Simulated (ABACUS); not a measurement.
Wanted: the native input for an ABACUS 3.10.1 run.

```yaml
Task: relaxation of cell and atoms
Functional: PBE
Potentials_or_basis: PseudoDojo NC SR 0.4.1 PBE standard
Cutoff: 1361 eV
Density_cutoff: 5442 eV
Basis: DZP LCAO (the cutoffs set its grid)
k_mesh: 5 × 4 × 4
Occupations: fermi-dirac, width 0.05 eV
Spin: no spin polarisation
Target_pressure: 5 GPa
Radial_cutoff_of_the_potentials_pseudo_rcut: 7 bohr
Orbital_files: Cu Cu_confined-atom_7au_3s2p2d1f.orb, Al Al_confined-atom_8au_2s2p1d.orb
Max_steps_of_the_relaxation: 60
Force_threshold: 0.02 eV/Å
Optimiser: cg
Stress_threshold: 0.2 kbar
SCF_threshold_on_the_density: 1e-07
Max_SCF_steps: 100
Eigensolver: genelpa
Mixing: broyden
Mixing_share: 0.7
Symmetry_key: 1
```

AlCu:

```xyz
10
Lattice="4.0557 0.0000 0.0000 2.0103 5.9867 0.0000 2.0213 2.0893 5.6169" Properties=species:S:1:pos:R:3 pbc="T T T"
Cu    2.0201    2.5200    3.1139
Cu    6.0673    5.5560    2.5030
Cu    4.0443    6.0539    4.0676
Cu    4.0430    2.0221    1.5493
Cu    0.0000    0.0000    0.0000
Al    2.0248    0.5375    1.3447
Al    6.0626    7.5385    4.2721
Al    2.0167    3.5442    0.8449
Al    6.0707    4.5318    4.7720
Al    4.0437    4.0380    2.8084
```

The cell comes from a database or a generator and needn't be the stable form of this composition.

The input as run:

INPUT

```
INPUT_PARAMETERS
suffix              AlCu
calculation         cell-relax
basis_type          lcao
pseudo_dir          ./
orbital_dir         ./
symmetry            1
dft_functional      pbe
ecutwfc             100
pseudo_rcut         7
nspin               1
nbands              66
ks_solver           genelpa
smearing_method     fd
smearing_sigma      0.00367493
scf_thr             1e-07
scf_nmax            100
mixing_type         broyden
mixing_beta         0.7
cal_force           1
cal_stress          1
out_mul             1
relax_nmax          60
force_thr_ev        0.02
relax_method        cg
out_stru            1
stress_thr          0.2
press1              50
press2              50
press3              50
```

STRU

```
ATOMIC_SPECIES
Cu 63.5460 Cu.upf
Al 26.9815 Al.upf

NUMERICAL_ORBITAL
Cu_confined-atom_7au_3s2p2d1f.orb
Al_confined-atom_8au_2s2p1d.orb

LATTICE_CONSTANT
1.8897261246

LATTICE_VECTORS
4.0557218394 0.0000000000 0.0000000000
2.0103045806 5.9866617049 0.0000000000
2.0213045388 2.0893196188 5.6168710130

ATOMIC_POSITIONS
Direct

Cu
0.0
5
0.1090464200 0.2274545600 0.5543746400 1 1 1
0.8909535800 0.7725454400 0.4456253600 1 1 1
0.2603027900 0.7584930400 0.7241683700 1 1 1
0.7396972100 0.2415069600 0.2758316300 1 1 1
0.0000000000 0.0000000000 0.0000000000 1 1 1

Al
0.0
5
0.3768320900 0.0062290800 0.2394082900 1 1 1
0.6231679100 0.9937709200 0.7605917100 1 1 1
0.1548502900 0.5395164400 0.1504225900 1 1 1
0.8451497100 0.4604835600 0.8495774100 1 1 1
0.5000000000 0.5000000000 0.5000000000 1 1 1
```

KPT

```
K_POINTS
0
Gamma
5 4 4 0 0 0
```

Potentials or basis: PseudoDojo NC SR 0.4.1 PBE standard, DZP LCAO (the cutoffs set its grid).

Launch:

```sh
$ OMP_NUM_THREADS=1 mpirun -np 4 abacus > log
```

It gave:

```json
{
 "Relaxed volume": "13.60 Å³/atom",
 "Relaxed cell": "a = 4.056 Å, b = 6.292 Å, c = 6.344 Å, α = 65.35°, β = 71.40°, γ = 71.13°",
 "Space group after relaxing (to 0.05 Å)": "C2/m (No. 12)",
 "Energy change on relaxing (the enthalpy is what falls)": "+0.5 meV/atom",
 "Ionic steps": "8",
 "Pressure after relaxing": "5.0 GPa",
 "Largest force after relaxing": "0.012 eV/Å",
 "Mulliken charges": "Cu +0.00, +0.02, +0.05; Al -0.06, -0.04, +0.11 e"
}
```

Caveat: the atomic orbitals were generated for these runs and aren't a published set; Mulliken charges move with the basis; the basis of atomic orbitals isn't converged, which shifts pressures, moduli and gaps.

Run time: 2.5 min on 4 MPI ranks on AMD EPYC 9R45 96-Core Processor (Zen 5), on a shared host, peak memory 1.5 GiB a rank.
